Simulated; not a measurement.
# Ag3Sb: one input, then a changed one

The cell comes from COD entry 1011092, which wasn't checked; take it as a given geometry. It is an old determination, and later ones may differ. The listed cell was then made from it by scaling, straining or moving an atom.

First run: DFT, LDA, PAW with the program's default frozen-core files, scalar-relativistic.

Command: `dft run input.yaml --threads 1 --pin off --max-ram 3072MiB --backend cpu --events-out ev --progress --plain --runs-dir out` The run took 97 s on 1 thread of Intel(R) Xeon(R) 6975P-C (Granite Rapids) (shared host).

```yaml
crystal:
  lattice:
    - [3.0293466174, 0.0, 0.0]
    - [0.0, 4.8834283264, 0.0]
    - [0.0, 0.0, 5.293757885]
  atoms:
    - { symbol: Ag, position: [0.5, 0.0, 0.5] }
    - { symbol: Ag, position: [0.0, 0.5, 0.35] }
    - { symbol: Ag, position: [0.5, 0.5, 0.83] }
    - { symbol: Sb, position: [0.0, 0.0, 0.0] }
kpoints:
  mp_grid: { grid: [11, 7, 7] }
scf:
  occupations: { method: fermi_dirac, width: 0.05 }
hamiltonian:
  xc: lda
  pseudopotentials: { kind: paw }
output:
  forces: true
  stress: true
  efg: { contact_densities: true }
  write_density: true
  write_potential: true
  elf: true
  volumetric_format: npy
relax:
  f_tol: 0.005
  max_steps: 80
  cell: {}
```

Result: converged; relaxed volume 18.201 Å³/atom; 39 SCF iterations in all.

No spin–orbit coupling, which matters for the heavy atoms here.

The input is then changed:

```diff
@@ -20,11 +20,9 @@
   stress: true
   efg: { contact_densities: true }
-  write_density: true
-  write_potential: true
-  elf: true
-  volumetric_format: npy
 relax:
   f_tol: 0.005
   max_steps: 80
   cell: {}
+basis:
+  ecutwfc: "600 eV"
```

Task: Predict the outcome of the changed run.

Result: It converged; energy at zero smearing -1.0 meV/atom from the first run; relaxed volume 18.202 Å³/atom; 38 SCF iterations in all.
